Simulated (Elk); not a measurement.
## KTiS₂ (R-3m): Fourier components of the computed spin density

```xyz
4
Lattice="1.8313 1.0573 7.2969 -1.8313 1.0573 7.2969 0.0000 -2.1146 7.2969" Properties=species:S:1:pos:R:3 pbc="T T T"
K     0.0000    0.0000   10.9453
Ti    0.0000    0.0000    0.0000
S     0.0000    0.0000   15.9686
S     0.0000    0.0000    5.9220
```

The source of the geometry is a structure from the Materials Project; atoms and cell stay fixed.

Settings: PBE, 8×8×8 k mesh, Fermi–Dirac smearing of 0.05 eV. Elk is version 11.2.3 with local patches, all-electron APW+lo. Site moments are integrated in spheres about the atoms. Seed fields start moments on Ti2↑.

Site moments (μB): K1 0.00, Ti2 0.71, S3 -0.02, S4 -0.02. Cell moment 0.90 μB.

F_M is the Fourier component of the spin density over the cell (no orbital part, no thermal factor), F_c that of the electron density; indices refer to the reciprocal vectors of the cell shown.

| h k l | equivalent reflections | sin θ/λ (1/Å) | size of F_M (μB/cell) | size of F_c (e/cell) |
| --- | --- | --- | --- | --- |
| 0 0 0 | 1 | 0.000 | ? | 73.00 |
| 1 1 1 | 2 | 0.069 | 0.744 | 14.43 |
| -2 -2 -2 | 2 | 0.137 | 0.541 | 14.72 |
| 1 0 0 | 6 | 0.159 | 0.562 | 0.86 |
| 0 1 1 | 6 | 0.164 | 0.546 | 8.10 |
| -1 -2 -1 | 6 | 0.182 | 0.412 | 51.29 |
| 2 1 2 | 6 | 0.195 | 0.440 | 11.46 |
| 3 3 3 | 2 | 0.206 | 0.338 | 18.06 |
| 2 3 2 | 6 | 0.225 | 0.228 | 18.65 |
| 3 3 2 | 6 | 0.241 | 0.275 | 37.53 |
| 0 1 -1 | 6 | 0.273 | 0.265 | 44.41 |
| 4 4 4 | 2 | 0.274 | 0.176 | 25.65 |
| -3 -4 -3 | 6 | 0.278 | 0.150 | 20.15 |
| -2 -1 0 | 12 | 0.282 | 0.227 | 9.17 |
| 4 4 3 | 6 | 0.297 | 0.152 | ? |
| 3 2 1 | 12 | 0.305 | 0.174 | 11.12 |
| 1 -1 1 | 6 | 0.316 | 0.201 | ? |
| -2 0 0 | 6 | 0.319 | 0.169 | 6.38 |

Problem. What belongs in the row "0 0 0", column "size of F_M (μB/cell)"?

Solution. 0.900.

Problem. Fill in "size of F_c (e/cell)" for the row "1 -1 1".

Solution. 0.21.

Problem. Give the missing entry: row "4 4 3", column "size of F_c (e/cell)".

Solution. 19.97.

Problem. One atom carries nearly all of the moment. What form factor |F_M|/|F_M(000)| does (1 0 0) give?

Solution. 0.62 at sin θ/λ = 0.159 1/Å.

Elk makes no search for lower states. These are results for the start and cell typed. The real compound can order otherwise, in a larger cell, or not at all, since semilocal functionals at zero temperature often overstate magnetism.

Time and hardware: the Elk run behind this (4 atoms in its input) took 4.1 min on 2 threads of Arm Neoverse V1. The command was `OMP_NUM_THREADS=2 elk`. The host was shared with other jobs.
